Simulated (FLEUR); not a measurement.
# HgSe (F-43m) in FLEUR: a series of runs

One crystal, HgSe, is run at these levels: LDA (Perdew-Zunger); tasks: band structure, equation of state.

Everything below comes from runs of FLEUR MaX-R8.1 (later development tree). Logs are shortened: lines on timing, memory, paths and dates and some standing lists are left out, and cuts for length are marked.

**Experimental background.**

From “The pseudo-binary mercury chalcogenide alloy HgSe0.7S0.3 at high pressure: a mechanism of the zinc blende/cinnabar reconstructive phase transition”, 2002, arxiv:cond-mat/0209548, for a bulk crystal of HgSe: bulk modulus 51.6 ± 0.2 GPa.

The runs below are set against these values where they give the same quantity.

**1. The structure**

It takes space group F-43m (No. 216, cubic). The conventional cell has a = 6.078 Å, b = 6.078 Å, c = 6.078 Å, α = 90.00°, β = 90.00°, γ = 90.00°. Around Hg (site symmetry -43m) lie 4 Se at 2.63 Å. Around Se (site symmetry -43m) lie 4 Hg at 2.63 Å.

**2. Band structure, LDA (Perdew-Zunger)**

The input, inp.xml:

```xml
<?xml version="1.0" encoding="UTF-8" standalone="no"?>
<fleurInput fleurInputVersion="0.39">
   <comment>
      HgSe                                                                                                
   </comment>
   <calculationSetup>
      <cutoffs Kmax="4.26" Gmax="13.2" GmaxXC="13.2" numbands="0"/>
      <scfLoop itmax="60" minDistance="0.00001" maxIterBroyd="15" imix="Anderson" alpha="0.05" precondParam="0.0" spinf="2.0" sdNocoIR="T"/>
      <coreElectrons ctail="T" frcor="F" kcrel="0" coretail_lmax="0"/>
      <xcFunctional name="pz" relativisticCorrections="F"/>
      <magnetism jspins="1"/>
      <soc l_soc="F" theta="0.0" phi="0.0" spav="F"/>
      <expertModes spex="0" secvar="F"/>
      <geometryOptimization l_f="F" forcealpha="1.0" forcemix="BFGS" epsdisp="0.00001" epsforce="0.00001"/>
      <ldaU l_linMix="F" mixParam="0.05" spinf="1.0"/>
   </calculationSetup>
   <cell>
      <bzIntegration valenceElectrons="36.0" mode="hist" fermiSmearingEnergy="0.00183747">
         <kPointListSelection listName="default-1"/>
         <!-- k-points included here -->
         <xi:include xmlns:xi="http://www.w3.org/2001/XInclude" href="kpts.xml"> </xi:include>
      </bzIntegration>
      <!-- symmetry operations included here -->
      <xi:include xmlns:xi="http://www.w3.org/2001/XInclude" href="sym.xml"> </xi:include>
      <bulkLattice scale="1.0">
[... 29 lines left out ...]
            <stateOccupation state="(4p3/2)" spinUp="1.333333" spinDown="1.333333"/>
         </electronConfig>
         <energyParameters s="4" p="4" d="4" f="4"/>
         <lo type="SCLO" l="2" n="3" eDeriv="0"/>
         <lo type="SCLO" l="0" n="4" eDeriv="2"/>
         <lo type="SCLO" l="1" n="4" eDeriv="2"/>
         <lo type="SCLO" l="3" n="4" eDeriv="2"/>
      </species>
   </atomSpecies>
   <atomGroups>
      <atomGroup species="Mercury (Hg)">
         <relPos label="                   1">.0000000000 .0000000000 .0000000000</relPos>
         <force calculate="T" relaxXYZ="TTT"/>
      </atomGroup>
      <atomGroup species="Selenium (Se)">
         <relPos label="                   2">-1.000/4.000 -1.000/4.000 -1.000/4.000</relPos>
         <force calculate="T" relaxXYZ="TTT"/>
      </atomGroup>
   </atomGroups>
   <output dos="F" band="F" slice="F">
      <checks vchk="F" cdinf="F"/>
      <bandDOS minEnergy="-.5*Htr" maxEnergy="0.5*Htr" sigma="0.015" storeEVData="T"/>
      <vacuumDOS vacdos="F" integ="F" star="F" nstars="0" locx1="0.0" locy1="0.0" locx2="0.0" locy2="0.0" nstm="0" tworkf="0.0"/>
      <unfoldingBand unfoldBand="F" supercellX="1" supercellY="1" supercellZ="1"/>
      <plotting iplot="0" polar="F">
         <plot TwoD="T" vec1="  1.0  0.0  0.0" vec2="  0.0  1.0  0.0" vec3="  0.0  0.0  1.0" zero="  0.0  0.0  0.0" file="plot"/>
      </plotting>
      <chargeDensitySlicing numkpt="0" minEigenval="0.0" maxEigenval="0.0" nnne="0" pallst="F"/>
      <specialOutput eonly="F"/>
      <moessbauerParams electricFieldGradient="T" isomerShift="T" coreHyperfine="T" valenceHyperfine="T"/>
      <magneticCircularDichroism mcd="F" energyLo="-10.0" energyUp="0.0"/>
   </output>
  <!-- We include the file relax.xml here to enable relaxations (see documentation) -->
  <xi:include xmlns:xi="http://www.w3.org/2001/XInclude" href="relax.xml"> <xi:fallback/> </xi:include>
</fleurInput>
```

The input, crystal.txt:

```
HgSe
&input cartesian=F /
0.0000000000  3.0390000000  3.0390000000
3.0390000000  0.0000000000  3.0390000000
3.0390000000  3.0390000000  0.0000000000
1.8897261246
1.0 1.0 1.0

2
80 0.0000000000  0.0000000000  0.0000000000
34 0.7500000000  0.7500000000  0.7500000000

&kpt div1=8 div2=8 div3=8 gamma=T /
```

The input, inp.xml (bands):

```
<?xml version="1.0" encoding="UTF-8" standalone="no"?>
<fleurInput fleurInputVersion="0.39">
   <comment>
      HgSe                                                                                                
   </comment>
   <calculationSetup>
      <cutoffs Kmax="4.26" Gmax="13.2" GmaxXC="13.2" numbands="0"/>
      <scfLoop itmax="60" minDistance="0.00001" maxIterBroyd="15" imix="Anderson" alpha="0.05" precondParam="0.0" spinf="2.0" sdNocoIR="T"/>
      <coreElectrons ctail="T" frcor="F" kcrel="0" coretail_lmax="0"/>
      <xcFunctional name="pz" relativisticCorrections="F"/>
      <magnetism jspins="1"/>
      <soc l_soc="F" theta="0.0" phi="0.0" spav="F"/>
      <expertModes spex="0" secvar="F"/>
      <geometryOptimization l_f="F" forcealpha="1.0" forcemix="BFGS" epsdisp="0.00001" epsforce="0.00001"/>
      <ldaU l_linMix="F" mixParam="0.05" spinf="1.0"/>
   </calculationSetup>
   <cell>
      <bzIntegration valenceElectrons="36.0" mode="hist" fermiSmearingEnergy="0.00183747">
         <kPointListSelection listName="path-1"/>
         <!-- k-points included here -->
         <xi:include xmlns:xi="http://www.w3.org/2001/XInclude" href="kpts.xml"> </xi:include>
      </bzIntegration>
      <!-- symmetry operations included here -->
      <xi:include xmlns:xi="http://www.w3.org/2001/XInclude" href="sym.xml"> </xi:include>
      <bulkLattice scale="1.0">
         <bravaisMatrix>
[... 28 lines left out ...]
            <stateOccupation state="(4p3/2)" spinUp="1.333333" spinDown="1.333333"/>
         </electronConfig>
         <energyParameters s="4" p="4" d="4" f="4"/>
         <lo type="SCLO" l="2" n="3" eDeriv="0"/>
         <lo type="SCLO" l="0" n="4" eDeriv="2"/>
         <lo type="SCLO" l="1" n="4" eDeriv="2"/>
         <lo type="SCLO" l="3" n="4" eDeriv="2"/>
      </species>
   </atomSpecies>
   <atomGroups>
      <atomGroup species="Mercury (Hg)">
         <relPos label="                   1">.0000000000 .0000000000 .0000000000</relPos>
         <force calculate="T" relaxXYZ="TTT"/>
      </atomGroup>
      <atomGroup species="Selenium (Se)">
         <relPos label="                   2">-1.000/4.000 -1.000/4.000 -1.000/4.000</relPos>
         <force calculate="T" relaxXYZ="TTT"/>
      </atomGroup>
   </atomGroups>
   <output dos="F" band="T" slice="F">
      <checks vchk="F" cdinf="F"/>
      <bandDOS minEnergy="-.5*Htr" maxEnergy="0.5*Htr" sigma="0.015" storeEVData="T"/>
      <vacuumDOS vacdos="F" integ="F" star="F" nstars="0" locx1="0.0" locy1="0.0" locx2="0.0" locy2="0.0" nstm="0" tworkf="0.0"/>
      <unfoldingBand unfoldBand="F" supercellX="1" supercellY="1" supercellZ="1"/>
      <plotting iplot="0" polar="F">
         <plot TwoD="T" vec1="  1.0  0.0  0.0" vec2="  0.0  1.0  0.0" vec3="  0.0  0.0  1.0" zero="  0.0  0.0  0.0" file="plot"/>
      </plotting>
      <chargeDensitySlicing numkpt="0" minEigenval="0.0" maxEigenval="0.0" nnne="0" pallst="F"/>
      <specialOutput eonly="F"/>
      <moessbauerParams electricFieldGradient="T" isomerShift="T" coreHyperfine="T" valenceHyperfine="T"/>
      <magneticCircularDichroism mcd="F" energyLo="-10.0" energyUp="0.0"/>
   </output>
  <!-- We include the file relax.xml here to enable relaxations (see documentation) -->
  <xi:include xmlns:xi="http://www.w3.org/2001/XInclude" href="relax.xml"> <xi:fallback/> </xi:include>
</fleurInput>
```

Potentials or basis: all-electron, FLAPW.

Launch:

```sh
> inpgen -f crystal.txt -profile fastHighL
> # inp.xml edited to the form shown
> fleur_MPI
> fleur_MPI   # second run, on inp.xml (bands)
```

The log of the run:

```text
Welcome to FLEUR        (www.flapw.de)
      MaX-Release 8.1          (www.max-centre.eu)

 ========== k-point set info ==========
 Selected k-point list: default-1
 k-point list type: mesh
 8 x 8 x 8
 Number of k points: 29

 ------------Calculation Setup---------------------------
 Number of MPI-tasks      :            1
 Number of PE/node        :            1
 Number of OMP-threads    :            1
 Most efficient MPI parallelization for:
           1          29
 Additional eigenvalue parallelization possible
 Number of basis functions:          601
 Approximate size of matrices (H+S) per k-point:         0.011 GB
 --------------------------------------------------------
 Iteration:     1   Distance:       9.00389133 me/bohr^3
 Iteration:     2   Distance:       8.27478514 me/bohr^3
 Iteration:     3   Distance:       4.56047987 me/bohr^3
 Iteration:     4   Distance:       1.21028297 me/bohr^3
 Iteration:     5   Distance:       0.93238961 me/bohr^3
 Iteration:     6   Distance:       0.11854314 me/bohr^3
 Iteration:     7   Distance:       0.06635317 me/bohr^3
 Iteration:     8   Distance:       0.04191419 me/bohr^3
 Iteration:     9   Distance:       0.00460955 me/bohr^3
 Iteration:    10   Distance:       0.00392499 me/bohr^3
 Iteration:    11   Distance:       0.00104531 me/bohr^3
 Iteration:    12   Distance:       0.00013226 me/bohr^3
 Iteration:    13   Distance:       0.00011175 me/bohr^3
 Iteration:    14   Distance:       0.00000987 me/bohr^3

 ********************************************************************
 Run finished successfully
 Stop message:
   all done
 ********************************************************************
```

output (bands):

```text
Welcome to FLEUR        (www.flapw.de)
      MaX-Release 8.1          (www.max-centre.eu)

 ========== k-point set info ==========
 Selected k-point list: path-1
 k-point list type: path
 Number of k points: 60

 ------------Calculation Setup---------------------------
 Number of MPI-tasks      :            1
 Number of PE/node        :            1
 Number of OMP-threads    :            1
 Most efficient MPI parallelization for:
           1           2           3           4           5           6          10          12          15          20          30          60
 Additional eigenvalue parallelization possible
 Number of basis functions:          601
 Approximate size of matrices (H+S) per k-point:         0.011 GB
 --------------------------------------------------------
 Fermi energy correction for metals:
 Fermi energy in bands.* files may not be consistent with last density.
 Please correct it manually (e.g. in band.gnu file).

 Note: Band structure data (together with different weights) is also stored in the banddos.hdf file.
       A convenient way of extracting and plotting the data from that file is by making use of the

 ********************************************************************
 Run finished successfully
 Stop message:
   Charge density postprocessing done.
 ********************************************************************
```

out.xml (last iteration):

```text
<iteration numberForCurrentRun="   14" overallNumber="   14">
         <energyParameters units="Htr">
            <atomicEP atomType="1" spin="1" branch="6s" branchLowest="-4.02" branchHighest="1.58" value="-0.0669782031"/>
            <atomicEP atomType="1" spin="1" branch="6p" branchLowest="-2.09" branchHighest="2.68" value="0.1102116761"/>
            <atomicEP atomType="1" spin="1" branch="5d" branchLowest="-12.46" branchHighest="0.21" value="-0.0444059011"/>
            <atomicEP atomType="1" spin="1" branch="5f" branchLowest="-3.21" branchHighest="2.54" value="0.4080164498"/>
            <loAtomicEP atomType="1" spin="1" branch="5s" branchLowest="-27.84" branchHighest="-4.02" value="-4.0270994010"/>
            <loAtomicEP atomType="1" spin="1" branch="5p" branchLowest="-20.79" branchHighest="-2.09" value="-2.1771790577"/>
            <loAtomicEP atomType="1" spin="1" branch="5p" branchLowest="-20.79" branchHighest="-2.09" value="-2.1771790577"/>
            <loAtomicEP atomType="1" spin="1" branch="5d" branchLowest="-12.46" branchHighest="0.21" value="-0.0651364268"/>
            <loAtomicEP atomType="1" spin="1" branch="5f" branchLowest="-3.21" branchHighest="2.54" value="0.4080117313"/>
            <atomicEP atomType="2" spin="1" branch="4s" branchLowest="-7.41" branchHighest="0.28" value="-0.2989882629"/>
            <atomicEP atomType="2" spin="1" branch="4p" branchLowest="-5.21" branchHighest="0.96" value="0.0406635117"/>
            <atomicEP atomType="2" spin="1" branch="4d" branchLowest="-1.56" branchHighest="2.15" value="0.3060487934"/>
            <atomicEP atomType="2" spin="1" branch="4f" branchLowest="-9.99" branchHighest="3.08" value="0.4723850015"/>
            <loAtomicEP atomType="2" spin="1" branch="3d" branchLowest="-9.99" branchHighest="-1.56" value="-1.5608350431"/>
            <loAtomicEP atomType="2" spin="1" branch="4s" branchLowest="-7.41" branchHighest="0.28" value="-0.2989882629"/>
            <loAtomicEP atomType="2" spin="1" branch="4p" branchLowest="-5.21" branchHighest="0.96" value="0.0376202835"/>
            <loAtomicEP atomType="2" spin="1" branch="4f" branchLowest="-9.99" branchHighest="3.08" value="0.4723882894"/>
         </energyParameters>
         <eigenvalues>
            <eigenvaluesAt spin="1" ikpt="1" k_x="0.00000000" k_y="0.00000000" k_z="0.00000000">
                      -4.0270628186       -2.1247660963       -2.1247660963       -2.1247660963       -1.5629262251
                      -1.5629262251       -1.5629262251       -1.5627842390       -1.5627842390       -0.3106397227
                      -0.0764056721       -0.0764056721       -0.0764056721       -0.0486484149       -0.0486484149
                       0.1447902987        0.1875459543        0.1875459543        0.1875459543        0.3855653713
                       0.3855653713        0.3855653713        0.4890973292        0.6050432573        0.6050432573
                       0.6153951137        0.6153951137        0.6153951137
            </eigenvaluesAt>
            <eigenvaluesAt spin="1" ikpt="2" k_x="0.00000000" k_y="0.00000000" k_z="0.12500000">
                      -4.0270625289       -2.1247656770       -2.1247648128       -2.1247648128       -1.5629230330
                      -1.5629216036       -1.5629216036       -1.5627798164       -1.5627798164       -0.3081490418
                      -0.0754937525       -0.0752546359       -0.0752546359       -0.0487274613       -0.0487274613
                       0.1149062254        0.1816025170        0.1816025170        0.2064366572        0.3713882443
                       0.3936095183        0.3936095183        0.5267007830        0.5686655099        0.5686655099
                       0.5940771216        0.6705000068        0.6705000068
[... 64 lines left out ...]
               <shell n="2" l="1" isomerShift="23368.09731"/>
               <shell n="3" l="0" isomerShift="72084.15946"/>
               <shell n="3" l="1" isomerShift="6021.65642"/>
               <shell n="4" l="0" isomerShift="18491.01426"/>
               <shell n="3" l="2" isomerShift="0.00250"/>
               <shell n="4" l="1" isomerShift="1522.81257"/>
               <shell n="4" l="2" isomerShift="0.00068"/>
               <shell n="4" l="3" isomerShift="0.00000"/>
            </coreIsomerShift>
            <coreIsomerShift atomType="2" isTotal="39786.19408">
               <shell n="1" l="0" isomerShift="35524.52232"/>
               <shell n="2" l="0" isomerShift="3641.52149"/>
               <shell n="2" l="1" isomerShift="36.72393"/>
               <shell n="3" l="0" isomerShift="577.54219"/>
               <shell n="3" l="1" isomerShift="5.88414"/>
            </coreIsomerShift>
            <isomerShift atomType="1" nucleusRadius="0.0001383" averageDensity="2513194.87399"/>
            <isomerShift atomType="2" nucleusRadius="0.0001013" averageDensity="39843.59674"/>
            <electricFieldGradient atomType="1" VXX="0.00000" VYY="0.00000" VZZ="0.00000" asymParam="0.00000">
            </electricFieldGradient>
            <electricFieldGradient atomType="2" VXX="0.00000" VYY="0.00000" VZZ="0.00000" asymParam="0.00000">
            </electricFieldGradient>
         </moessbauerParams>
         <totalEnergy                                    value="   -22078.1759540624" units="Htr">
            <sumOfEigenvalues                            value="   -13515.7484804849">
               <coreElectrons value="-13478.7014306329"/>
               <valenceElectrons value="-37.0470498520"/>
            </sumOfEigenvalues>
            <densityCoulombPotentialIntegral value="-38077.4252837936"/>
            <densityEffectivePotentialIntegral value="-38671.6314340540"/>
            <chargeDenXCDenIntegral value="-447.7421551354"/>
            <FockExchangeEnergyValence value="0.0000000000"/>
            <FockExchangeEnergyCore value="0.0000000000"/>
            <atomTypeDependentContributions atomType="1">
               <electronNucleiInteractionDifferentMTs value="24763.6654594932"/>
               <MadelungTerm value="-45.6032947063"/>
            </atomTypeDependentContributions>
            <atomTypeDependentContributions atomType="2">
               <electronNucleiInteractionDifferentMTs value="2922.1207554828"/>
               <MadelungTerm value="-16.2146009170"/>
            </atomTypeDependentContributions>
            <tkbTimesEntropy value="0.0000218090"/>
            <freeEnergy value="-22078.1759758714"/>
            <extrapolationTo0K value="-22078.1759649669"/>
         </totalEnergy>
         <densityConvergence units="me/bohr^3">
            <chargeDensity spin="1" distance="0.0000098737"/>
         </densityConvergence>
      </iteration>
```

It took 1.8 min on 1 thread of AMD EPYC 7R43 (Zen 3), shared host; peak memory 0.07 GiB.

What came out:

```yaml
Free_energy: -600777.7741 eV
Band_gap_along_the_path: none (metal or under the smearing width)
Valence_electrons_inside_the_program's_atomic_spheres: Hg 17.63; Se 14.18 (radii Hg 2.3, Se 2.3 bohr)
```

Levels at the corners of the path, in eV from the Fermi level:
```tsv
point	band 15	band 16	band 17	band 18	band 19	band 20	band 21	band 22
Γ	-6.48	-1.22	-0.05	-0.05	-0.05	5.33	5.33	5.33
X	-6.12	-5.22	-2.39	-2.39	2.62	2.74	8.15	9.65
W	-5.87	-5.44	-2.86	-2.52	3.48	4.92	5.86	7.20
K	-5.96	-5.39	-3.00	-1.97	2.75	4.28	7.67	8.06
Γ	-6.48	-1.22	-0.05	-0.05	-0.05	5.33	5.33	5.33
L	-6.16	-5.67	-1.04	-1.04	0.89	6.10	6.10	6.72
U	-5.96	-5.39	-3.00	-1.97	2.75	4.28	7.67	8.06
W	-5.87	-5.44	-2.86	-2.52	3.48	4.92	5.86	7.20
L	-6.16	-5.67	-1.04	-1.04	0.89	6.10	6.10	6.72
K	-5.96	-5.39	-3.00	-1.97	2.75	4.28	7.67	8.06
U	-5.96	-5.39	-3.00	-1.97	2.75	4.28	7.67	8.06
X	-6.12	-5.22	-2.39	-2.39	2.62	2.74	8.15	9.65
```

Core levels (eV from the Fermi level):
```
atom                                                                                                                                                                                                                                     levels
1 Hg  1s1/2 -82979.8, 2s1/2 -14693.4, 2p1/2 -14099.7, 2p3/2 -12153.6, 3s1/2 -3483.6, 3p1/2 -3216.0, 3p3/2 -2785.0, 4s1/2 -762.6, 3d3/2 -2341.2, 3d5/2 -2248.8, 4p1/2 -648.0, 4p3/2 -543.7, 4d3/2 -356.2, 4d5/2 -336.7, 4f5/2 -95.1, 4f7/2 -90.9
2 Se                                                                                                                                      1s1/2 -12473.9, 2s1/2 -1598.3, 2p1/2 -1434.7, 2p3/2 -1393.0, 3s1/2 -206.9, 3p1/2 -150.9, 3p3/2 -145.1
```

Caveat: spin-orbit coupling is left out, which moves the levels of the heavy elements.

(Continued in part 2 of 2.)
